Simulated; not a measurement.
LiSn (P2/m)

All numbers below come from DFT PBE, scalar-relativistic, plane waves, PAW.

Plane waves to 420 eV, a k mesh through Γ of 8×12×6 on the computed 6-atom cell and Gaussian smearing (0.10 eV); no spin polarisation.

The structure is relaxed at this level of theory with its symmetry kept. Whether it is the stable form of this composition wasn't checked.

It takes space group P2/m (No. 10, monoclinic). The conventional cell has a = 5.162 Å, b = 3.253 Å, c = 7.734 Å, α = 90.00°, β = 105.56°, γ = 90.00°. Li (site symmetry m) has 8 Sn at 2.99 to 3.11 Å and 4 Li at 3.09 to 3.25 Å as nearest neighbours. Li (site symmetry 2/m) is surrounded by 8 Sn at 3.05 to 3.07 Å and 4 Li at 3.11 to 3.25 Å. Around Sn (site symmetry m) lie 8 Li at 2.99 to 3.11 Å and 4 Sn at 3.05 to 3.25 Å. Sn (site symmetry 2/m) has 8 Li at 3.02 to 3.05 Å and 4 Sn at 3.21 to 3.25 Å as nearest neighbours.

| Quantity | Value |
| --- | --- |
| Volume per atom | 20.85 Å³ |
| Formation energy from the elements' standard states (uncorrected) | -0.333 eV/atom |
| Kohn–Sham band gap | none (metal) |
| Density of states at the Fermi level | 1.77 states/eV per cell |
| Löwdin character within 0.5 eV of the Fermi level | Sn 5p 77 %, Sn 5s 13 %, unprojected 6 % |
| Bulk modulus | 35 GPa |
| Its pressure derivative | 4.1 |
| Bader charges (e) | Li (2 in the cell) 0.84, Li (1 in the cell) 0.85, Sn (2 in the cell) -0.82, Sn (1 in the cell) -0.90 |

Cost: 9 runs of about 31 core-minutes in all, on Arm Neoverse V1 (shared hosts).